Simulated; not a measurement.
Input of a run:

Contents of input.yaml:

```yaml
crystal:
  lattice:
    - [3.4882679803, 0.0, 0.0]
    - [-1.7441339901, 3.0209286861, 0.0]
    - [0.0, 0.0, 6.18189375]
  atoms:
    - { symbol: Se, position: [0.6666666667, 0.3333333333, 0.24321068] }
    - { symbol: Ti, position: [0.3333333333, 0.6666666667, 0.9859768] }
    - { symbol: S, position: [0.0, 0.0, 0.77081351] }
kpoints:
  mp_grid: { grid: [5, 5, 3] }
scf:
  occupations: { method: fermi_dirac, width: 0.03 }
hamiltonian:
  xc: pbesol
  pseudopotentials: { kind: all_electron, lapw: { basis_error: 0.002 } }
output:
  forces: true
  stress: true
  eigenvalues: true
```

Potentials or basis: all-electron LAPW, scalar-relativistic.

Run with:

```bash
$ dft run input.yaml --threads 2 --pin off --max-ram 8192MiB --backend cpu --events-out ev --progress --plain --runs-dir out
```

Task: Predict the largest force.

Result: 0.180 eV/Å.

Task: Estimate the pressure.

Result: -2.8 GPa.

Forces in eV/Å, atoms in the order of the input:
```
Se   0.000  0.000  0.135
Ti   0.000  0.000 -0.180
S    0.000  0.000  0.045
```

Caveat: the k mesh is coarse (spacing up to 0.42 Å⁻¹), so the values aren't converged; the k mesh is thin for a metal, which can move the energy by tens of meV per atom; this functional lacks dispersion, which binds the layers, so the pressure and a relaxed spacing across them are unreliable.

Cost: the PBEsol single point behind this (3 atoms in its input) took 5.1 s of wall time on 2 threads of Arm Neoverse V2, with a peak memory of 0.28 GiB. The host was shared with other jobs. The program was a development build.
